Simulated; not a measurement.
Theory: DFT PBE, scalar-relativistic, plane waves, PAW, and for the lanthanide a 4f-in-core norm-conserving potential. Cutoff 630 eV, Γ-centred meshes of about 0.25 Å⁻¹ or finer for metals and 0.3 Å⁻¹ for insulators (2π included), Gaussian smearing. No spin polarisation. Cell and atoms relax within the symmetry of the start, first on a coarse mesh.

One candidate of a structure search for DyZn was a random cell (P6_3/mmc), with a guessed size:

Space group P6_3/mmc (No. 194). a = 4.077 Å, b = 4.077 Å, c = 6.661 Å, α = 90.00°, β = 90.00°, γ = 120.00°
| atom | site | symmetry | x | y | z |
| --- | --- | --- | --- | --- | --- |
| Dy | 2d | -6m2 | 0.3333 | 0.6667 | 0.7500 |
| Zn | 2b | -6m2 | 0.0000 | 0.0000 | 0.2500 |

Q: What does it relax into?

A: It goes from P6_3/mmc at 24.0 Å³/atom to P6_3/mmc at 24.5 Å³/atom. Conventional cell: a = 4.977 Å, c = 4.558 Å. Around Dy lie 3 Zn at 2.87 Å, 6 Dy at 3.67 Å and 6 Zn at 3.67 Å; around Zn lie 2 Zn at 2.28 Å and 3 Dy at 2.87 Å.

```
CELL_PARAMETERS angstrom
4.97741 0.00000 0.00000
-2.48870 4.31056 0.00000
0.00000 0.00000 4.55830
ATOMIC_POSITIONS crystal
Dy 0.33333 0.66667 0.75000
Dy 0.66667 0.33333 0.25000
Zn 0.00000 0.00000 0.25000
Zn 0.00000 0.00000 0.75000
```

Q: How far does this end lie above the lowest DyZn cell of the search, and what is that cell?

A: It lies 249 meV/atom above the lowest cell, into which a cell as deposited in COD also relaxes. That cell is of the caesium chloride type. Space group Pm-3m (No. 221), cubic, a = 3.556 Å. Dy is surrounded by 8 Zn at 3.08 Å and 6 Dy at 3.56 Å; Zn has 8 Dy at 3.08 Å and 6 Zn at 3.56 Å. Counting all near atoms (those within 1.25 times the shortest distance at each site; a plus sign parts nearer from farther groups), the guess's end has Dy 3, Zn 2 and the lowest cell has Dy 8+6, Zn 8+6. The lowest cell has 22.5 Å³/atom and no gap on its mesh; the guess's end has none either.

The guess's end is held by its symmetry and can be a saddle point. Forms with larger cells weren't tried and may lie lower. Some structure types and database cells were kept out of the candidates from the start, so a known form may be missing.

The lanthanide is trivalent by construction, without f bands, f moments or other valences.

Cost: 5 of the runs behind this (PBE cell relaxation; inputs of 2 to 4 atoms) took 28 s to 2.6 min of wall time each (median 64 s), on one thread of Arm Neoverse V1. Launch command: `dft run input.yaml --threads 1 --pin off --max-ram 2816MiB --backend cpu --events-out ev --progress --plain --runs-dir out`. The hosts were shared with other jobs. The program was a development build.
